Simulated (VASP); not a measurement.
Crystal: SiRu.

```xyz
2
Lattice="2.9161 0.0000 0.0000 0.0000 2.9161 0.0000 0.0000 0.0000 2.9161" Properties=species:S:1:pos:R:3 pbc="T T T"
Ru    0.0000    0.0000    0.0000
Si    1.4581    1.4581    1.4581
```

The cell comes from a database or a generator and needn't be the stable form of this composition.

```yaml
Program: VASP 6.6.1
Task: relaxation of cell and atoms
Functional: PBE
Potentials_or_basis: VASP PAW PBE potentials, release 64 (Ru_pv, Si)
Cutoff: 600 eV
k_mesh: 7 × 7 × 7
Occupations: fermi-dirac, width 0.05 eV
Spin: no spin polarisation
```

At the start: pressure 6.8 GPa; volume 12.40 Å³/atom.

Task: How do energy, volume and symmetry change on relaxing?

Result: Over 3 steps the energy falls by 6.4 meV/atom and the volume is 12.72 Å³/atom (+2.6 %); space group Pm-3m (No. 221, to 0.05 Å).

Step by step:
```
step  energy change (eV)  largest force (eV/Å)  pressure (GPa)  volume (Å³)
   1              0.0000                0.0000            6.80        24.80
   2              0.0364                0.0000          -11.45        26.74
   3             -0.0128                0.0000           -0.08        25.43
```

Final structure:
```yaml
crystal:
  lattice:
    - [2.94081, 0.00000, 0.00000]
    - [0.00000, 2.94081, 0.00000]
    - [0.00000, 0.00000, 2.94081]
  atoms:
    - { symbol: Ru, position: [0.00000, 0.00000, 0.00000] }
    - { symbol: Si, position: [0.50000, 0.50000, 0.50000] }
```

The PBE cell relaxation behind this (2 atoms in its input) needed 9.7 s of wall time on one MPI rank of Intel Xeon 6975P-C (Granite Rapids). The command was `mpirun -np 1 vasp_std > vasp.out`. The host was shared with other jobs.
